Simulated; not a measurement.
Crystal: PbF2 (Fluorocronite).

```
CELL_PARAMETERS angstrom
0.00000 2.96366 2.96366
2.96366 0.00000 2.96366
2.96366 2.96366 0.00000
ATOMIC_POSITIONS crystal
Pb 0.00000 0.00000 0.00000
F 0.75000 0.75000 0.75000
F 0.25000 0.25000 0.25000
```

Base run:

- Program: an electronic-structure code
- Functional: r2SCAN
- Potentials or basis: all-electron LAPW, scalar-relativistic
- Cutoff: 241 eV
- Density cutoff: 962 eV
- Basis error allowed: 0.002 eV/atom
- k mesh: 8 × 8 × 8
- Occupations: fermi-dirac, width 0.05 eV
- Spin: no spin polarisation

Its results: band gap on the k mesh 4.93 eV, indirect (least direct gap 5.08 eV); pressure -0.3 GPa.

Task: After a change of settings the same cell gave: band gap on the k mesh 4.30 eV, indirect (least direct gap 4.45 eV); pressure -1.1 GPa. Which change was it?
A. functional from r2SCAN to PBEsol
B. functional from r2SCAN to LDA
C. functional from r2SCAN to PBE; basis error allowed from 0.002 eV/atom to 0.001 eV/atom

Result: A.

r2SCAN gives the wider gap, since meta-GGAs in the generalised Kohn-Sham scheme recover part of the derivative discontinuity.

Caveats: spin-orbit coupling is left out, which as a rule narrows the gap of such compounds by several tenths of an eV.

Not every run made on this cell is shown here.

Wall times with 3 atoms in the input: PBE single point, 6.5 s; PBEsol band structure, 8.1 s; r2SCAN band structure, 8.6 s; LDA band structure, 8.9 s. They ran on 2 threads of Arm Neoverse V1 or Intel Xeon Platinum 8488C (Sapphire Rapids). Each time covers all that its run computed. The hosts were shared, so the times are rough. The program was a development build.
